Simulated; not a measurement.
Runs of the program on EuCd2Sb2. Symmetry: P-3m1, No. 164, trigonal system. Conventional cell: a = 4.744 Å, b = 4.744 Å, c = 7.705 Å, α = 90.00°, β = 90.00°, γ = 120.00°. Eu (site symmetry -3m) is surrounded by 6 Sb at 3.33 Å. Around Sb (site symmetry 3m) lie 4 Cd at 2.89 to 3.00 Å. Around Cd (site symmetry 3m) lie 4 Sb at 2.89 to 3.00 Å. The cell is a database's computed one.

| task | level | cell | smearing | points for each segment of the path | gap on the mesh (eV) | pressure (GPa) | moment (μB) | relaxed volume (Å³/atom) | largest force (eV/Å) |
| --- | --- | --- | --- | --- | --- | --- | --- | --- | --- |
| relaxation of cell and atoms | BLYP+D3(BJ) | relaxed | fermi-dirac 0.05 eV | - | - | 0.0 | 6.96 | 28.71 | - |
| relaxation of cell and atoms | revPBE+D4 | relaxed | fermi-dirac 0.05 eV | - | - | 0.0 | 6.97 | (a) | - |
| relaxation of cell and atoms | BLYP+D4 | relaxed | fermi-dirac 0.05 eV | - | - | 0.0 | 6.96 | 29.66 | - |
| relaxation of cell and atoms | revPBE | relaxed | fermi-dirac 0.05 eV | - | none | 0.0 | 6.96 | (b) | - |
| relaxation of cell and atoms | RPBE | relaxed | fermi-dirac 0.05 eV | - | none | 0.0 | 6.96 | (c) | 0.01 |
| band structure | revPBE | as given | fermi-dirac 0.05 eV | 14 | none | 2.0 | 6.96 | - | 0.16 |
| single point | PBE | as given | gaussian 0.015 eV | - | none | 0.6 | 6.97 | - | 0.13 |

Alike in all rows: potentials or basis built-in PAW; spin collinear, ferromagnetic start; k mesh 7 × 7 × 4; cutoff (eV) 420.

Estimate the missing entries.

(a) 28.92; (b) 31.39; (c) 31.80.

Caveats: spin-orbit coupling is left out, which moves the levels of the heavy elements; a cell with one magnetic atom can't hold antiferromagnetic order, which such compounds often take; without U or exact exchange the f levels are misplaced, which can close gaps and shift moments and volumes; the PAW data sets come from PBE, with cores solved anew for the run's functional, which leaves a small shift of forces and pressure (some runs); the plane-wave basis is chosen anew once the cell has moved, so the energies of steps on either side of that aren't comparable (some runs).

A k mesh can miss the band edges, and the runs leave out spin-orbit coupling on Cd, Eu, Sb.

A gap of «none» marks a metal or a gap under the smearing width.

Wall times with 5 atoms in the input: PBE single point, 6.5 s; BLYP+D4 cell relaxation, 21 s; revPBE+D4 cell relaxation, 21 s; BLYP+D3(BJ) cell relaxation, 28 s; revPBE band structure, 32 s; RPBE cell relaxation, 46 s; revPBE cell relaxation, 46 s. They ran on 2 threads of AMD EPYC 9R45 (Zen 5) or Intel Xeon 6975P-C (Granite Rapids). Launch command: `dft run input.yaml --threads 2 --pin off --max-ram 5632MiB --backend cpu --events-out ev --progress --plain --runs-dir out`. Each time covers all that its run computed. The hosts were shared, so the times are rough. The program was a development build.
